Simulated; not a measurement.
# Ce2InGe2, settings compared

Input:

```yaml
crystal:
  lattice:
    - [7.628916, 0.0, 0.0]
    - [0.0, 7.628916, 0.0]
    - [0.0, 0.0, 4.419183]
  atoms:
    - { symbol: In, position: [0.0, 0.0, 0.0] }
    - { symbol: In, position: [0.5, 0.5, 0.0] }
    - { symbol: Ce, position: [0.17965, 0.67965, 0.5] }
    - { symbol: Ce, position: [0.32035, 0.17965, 0.5] }
    - { symbol: Ce, position: [0.82035, 0.32035, 0.5] }
    - { symbol: Ce, position: [0.67965, 0.82035, 0.5] }
    - { symbol: Ge, position: [0.38192, 0.88192, 0.0] }
    - { symbol: Ge, position: [0.11808, 0.38192, 0.0] }
    - { symbol: Ge, position: [0.61808, 0.11808, 0.0] }
    - { symbol: Ge, position: [0.88192, 0.61808, 0.0] }
  symmetry: { tolerance: 0.0003 }
kpoints:
  mp_grid: { grid: [3, 3, 4], shift: [0, 0, 0] }
magnetization:
  spin_polarized: false
scf:
  occupations: { method: fermi_dirac }
hamiltonian:
  pseudopotentials: { kind: paw }
  xc: pbe
basis:
  ecutwfc: 420
output:
  forces: true
  stress: true
  eigenvalues: true
  write_density: true
  write_potential: true
  elf: true
  volumetric_format: npy
```

Launch command:

```bash
dft run input.yaml --threads 1 --pin off --max-ram 2560MiB --backend cpu --events-out ev --progress --plain --runs-dir out
```

Origin of the cell: a database entry, scaled a little.

The smearing width isn't typed, so it takes its default of 0.1 eV.

Output of this run (shortened):

```
SCF iter   1: F=—  HF=-54684.726969 eV  Δρ=4.30e-3  dr2=3.31e-2
SCF iter   2: F=—  HF=-54684.728442 eV  Δρ=2.33e-3  dr2=9.49e-3
SCF iter   3: F=—  HF=-54684.732212 eV  Δρ=1.50e-3  dr2=3.13e-3
SCF iter   4: F=—  HF=-54684.730716 eV  Δρ=2.37e-4  dr2=2.15e-4
SCF iter   5: F=—  HF=-54684.730725 eV  Δρ=1.46e-4  dr2=6.62e-5
SCF iter   6: F=—  HF=-54684.730852 eV  Δρ=5.72e-5  dr2=1.21e-5
SCF iter   7: F=—  HF=-54684.730851 eV  Δρ=4.79e-5  dr2=3.39e-6
SCF iter   8: F=—  HF=-54684.730850 eV  Δρ=1.56e-5  dr2=3.80e-7
SCF iter   9: F=-54684.730850 eV  HF=-54684.730850 eV  Δρ=2.60e-6  dr2=2.03e-8
SCF 1 converged in 9 iterations: F = -54684.730850 eV  dr2 = 2.03e-8
SCF converged after 9 iterations
Free energy (F): -54684.730850 eV
Harris-Foulkes:  -54684.730850 eV  (|F-HF|=7.39e-9)
Internal energy: -54683.768485 eV  (E = F + TS)
E sigma→0 (E₀):  -54684.249667 eV
Entropy (-TS):   -0.962365 eV (-96.237 meV/atom)
Fermi energy:    11.845536 eV
--- Per-component energies (eV) ---
  E_band       = -532.854363
  E_kinetic    = 2406.153975
  E_local      = -13410.423382  (includes V_loc(G=0)·N_el)
  E_nonlocal   = 2238.687909
  E_hartree    = 5692.936985
  E_xc         = -1625.029638
  E_vxc        = -1446.935090  (∫ρ·V_xc dr)
  E_paw        = -38298.333346  (= ΣΔE_a)
  E_vpaw       = -1706.205217  (= ΣTr[D̂ρ^β])
  E_aug_tail   = 0.001302  (compensation charges beyond the density's cutoff)
  E_ewald      = -11687.762290
  E_smearing   = -0.962365  (= −TS)
  Σ components = -54684.730850   (vs F -54684.730850, Δ=0.00e0)
--- Forces (eV/Å), atoms counted from 1 ---
  atom   1  In     0.000000    -0.000000     0.000000
  atom   2  In     0.000000     0.000000     0.000000
  atom   3  Ce     0.007133     0.007133     0.000000
[… 2 lines left out …]
  atom   6  Ce     0.007133    -0.007133     0.000000
  atom   7  Ge    -0.062490    -0.062490     0.000000
  atom   8  Ge     0.062490    -0.062490     0.000000
  atom   9  Ge     0.062490     0.062490     0.000000
  atom  10  Ge    -0.062490     0.062490     0.000000
  max |Σ_I F_I| component: 1.39e-17 eV/Å
--- Stress (GPa, compression-positive) ---
       -2.373957       0.000000       0.000000
        0.000000      -2.373957       0.000000
        0.000000       0.000000      -2.710118
  P = ⅓ Tr σ = -2.4860 GPa (-24.860 kbar)
```

The same input was run again with these changes:

1. `hamiltonian.hubbard` default → { sites: [{ species: Ce, l: f, u_eff: 1.0 }], double_counting: fll }; `crystal.symmetry` { tolerance: 0.0003 } → { detect: false }
2. `scf.initial_density.chi_scale` default → 0.1
3. `crystal.symmetry` { tolerance: 0.0003 } → { detect: false }

```tsv
run	end	SCF iterations	P (GPa)	max force component (eV/Å)	moment (μB)	ΔE(σ→0) (meV/atom)
base	converged	9	-2.49	0.062	–	0
1	cut by time	45	–	–	–	–
2	converged	14	-2.49	0.062	–	0.00
3	converged	9	-2.49	0.062	–	0.00
```

Energies are compared only where functional, datasets, charge and starting cell are the same.

Caveats of the base run: f shells without a U or exact exchange are poorly placed; no spin polarisation, so a magnetic state may lie lower; no spin-orbit coupling, though heavy elements are present; the k mesh is coarse if the cell is a metal.

The base run took 26 s on 1 thread of Arm Neoverse V2 (shared host), peak memory 0.62 GiB, from the program's own first density.
